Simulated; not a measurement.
How far is PAW off for ScCuO2?

```yaml
crystal:
  lattice:
    - [1.60775, 0.92823, 5.63937]
    - [-1.60775, 0.92823, 5.63937]
    - [0.00000, -1.85647, 5.63937]
  atoms:
    - { symbol: Sc, position: [0.50000, 0.50000, 0.50000] }
    - { symbol: Cu, position: [0.00000, 0.00000, 0.00000] }
    - { symbol: O, position: [0.10520, 0.10520, 0.10520] }
    - { symbol: O, position: [0.89480, 0.89480, 0.89480] }
```

Atoms are numbered in the order listed.

The geometry is COD entry 1539824, unchecked; take it as a test cell. The listed cell was then made from it by scaling, straining or moving an atom.

All numbers are computed: DFT, PBEsol, PAW with the program's default frozen-core files, scalar-relativistic; DFT, PBEsol, all-electron PAW with datasets made for the crystal, scalar-relativistic; DFT, PBEsol, all-electron LAPW, scalar-relativistic.

For PAW: a Γ-centred 12×12×12 k mesh, Fermi–Dirac smearing of 0.05 eV, cutoff 420 eV, no spin polarisation; the PAW files were made with PBE, and the program remakes their frozen cores for this functional. The crystal-made all-electron datasets (AE datasets) take a cutoff of 540 eV at this cell. LAPW targets a basis error of 1 meV/atom. The runs share mesh, smearing and spin set-up. Plane-wave (PAW) pressures include the program's estimate of the Pulay term.

Stress and pressure are positive in compression.

```json
{"quantity": "pressure (GPa)", "PAW": "?", "AE datasets": "-0.76", "LAPW": "-0.76"}
{"quantity": "stress xx (GPa)", "PAW": "-2.66", "AE datasets": "-2.64", "LAPW": "-2.64"}
{"quantity": "stress zz (GPa)", "PAW": "?", "AE datasets": "3.00", "LAPW": "3.00"}
{"quantity": "force on O3, z (eV/Å)", "PAW": "0.969", "AE datasets": "0.975", "LAPW": "0.975"}
{"quantity": "band gap (eV)", "PAW": "2.077", "AE datasets": "2.071", "LAPW": "2.071"}
```

(1) Give the missing entry: row "pressure (GPa)", column "PAW".

(2) What belongs in the row "stress zz (GPa)", column "PAW"?

Results:

(1) -0.81.

(2) 2.89.

Run times: 3 timed runs behind this (inputs of 4 atoms) took 15 s to 3.3 min of wall time each, on one thread of Arm Neoverse V2. Launch command: `dft run input.yaml --threads 1 --pin off --max-ram 4096MiB --backend cpu --events-out ev --progress --plain --runs-dir out`. The hosts were shared, so the times are rough. The program was a development build.
